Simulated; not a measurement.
Wires are cut from relaxed bulk ZrS (Fm-3m, 17.87 Å³/atom, gap on the mesh 0.00 eV); atoms and period are relaxed, and energies count from that bulk.

These are results of an electronic-structure code, DFT PBE, scalar-relativistic, plane waves, PAW, not measurements.

Cutoff 420 eV, Gaussian smearing of 0.05 eV, energies at zero smearing, symmetry of each start kept, no spin polarisation.

```csv
start,atoms,k mesh,excess energy (eV per host atom),line energy (eV/Å),period (Å),gap on the mesh (eV),highest filled level or Fermi level under vacuum (eV)
"[111] wire, 18 host atoms a period*",18,1×1×6,0.584,1.217,8.639,0.11,-
"[111] wire, 20 host atoms a period",20,1×1×6,0.667,1.471,9.072,0,3.40
```

A dash: not computed, or not clear enough to read.

* ends far from its start.

Gaps under about 0.2 eV rest on few k points and may close between them. Each run keeps its start's symmetry and one magnetic start, so lower states can exist.

Cost: 2 runs of about 42 core-minutes in all, on Intel Xeon 6975P-C (Granite Rapids) (shared hosts).